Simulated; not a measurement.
**NbReSi: what symmetry allows forces and stress to be**

```yaml
crystal:
  lattice:
    - [7.16357, -0.05767, 0.11261]
    - [-3.63172, 6.17499, -0.11262]
    - [0.05449, -0.03147, 3.35160]
  atoms:
    - { symbol: Nb, position: [0.36496, 0.36496, 0.50000] }
    - { symbol: Nb, position: [0.61776, 0.00618, 0.54887] }
    - { symbol: Nb, position: [0.00618, 0.61776, 0.45113] }
    - { symbol: Si, position: [0.67005, 0.31754, 0.00191] }
    - { symbol: Si, position: [0.31754, 0.67005, 0.99809] }
    - { symbol: Si, position: [0.00493, 0.00493, 0.50000] }
    - { symbol: Re, position: [0.75546, 0.75546, 0.00000] }
    - { symbol: Re, position: [0.25980, 0.00333, 0.02945] }
    - { symbol: Re, position: [0.00333, 0.25980, 0.97055] }
```

Method: DFT PBE, scalar-relativistic, plane waves, PAW.

Settings: cutoff 420 eV, Γ-centred mesh 6×6×10 on the computed 9-atom cell, Gaussian smearing of 0.10 eV; no spin polarisation.

This distorted cell has space group C2, with 2 operations.

Problem. Without a calculation: in which directions can each atom feel a force?

Solution. A force must be left unchanged by every operation that keeps its atom in place, so it lies in the space that those operations leave fixed. Atoms that the group maps onto each other feel forces of one size.
| atom | site symmetry | operations at the site | equivalent to atom | allowed force (Cartesian) |
| --- | --- | --- | --- | --- |
| Nb1 | 2 | 2 | 1 | along (0.50, 0.87, 0.00) |
| Nb2 | 1 | 1 | 2 | any direction |
| Nb3 | 1 | 1 | 2 | any direction |
| Si4 | 1 | 1 | 4 | any direction |
| Si5 | 1 | 1 | 4 | any direction |
| Si6 | 2 | 2 | 6 | along (0.50, 0.87, 0.00) |
| Re7 | 2 | 2 | 7 | along (0.50, 0.87, 0.00) |
| Re8 | 1 | 1 | 8 | any direction |
| Re9 | 1 | 1 | 8 | any direction |

That leaves 12 independent force components of 27, tied by 1 condition that the forces sum to zero, so 11 remain. A relaxation in this cell that keeps the symmetry moves the atoms in these directions alone.

Problem. And the stress tensor?

Solution. It must be invariant under the point group, which leaves 4 independent components. Linear relations between components hold in this frame.

Problem. Do the computed values obey this?

Solution. Yes. Forces (eV/Å):
```
Nb1  1.579  2.734  0.000
Nb2 -0.793 -0.937 -1.087
Nb3 -0.415 -1.156  1.087
Si4 -0.790  1.378  0.336
Si5  1.588  0.005 -0.336
Si6 -0.695 -1.204  0.000
Re7 -0.688 -1.191  0.000
Re8  0.664 -0.136 -0.870
Re9 -0.450  0.507  0.870
```

Stress (GPa, compression positive, xx yy zz yz xz xy): -13.91 -10.99 -10.39 2.35 -4.06 2.54. The program imposes the same operations on density, forces and stress, so this confirms the analysis and is no independent test of the calculation.

Spin–orbit coupling is left out, which can shift energies with elements as heavy as these.

Cost: 1 run of about 1.1 core-minutes, on Intel Xeon 6975P-C (Granite Rapids) (shared hosts).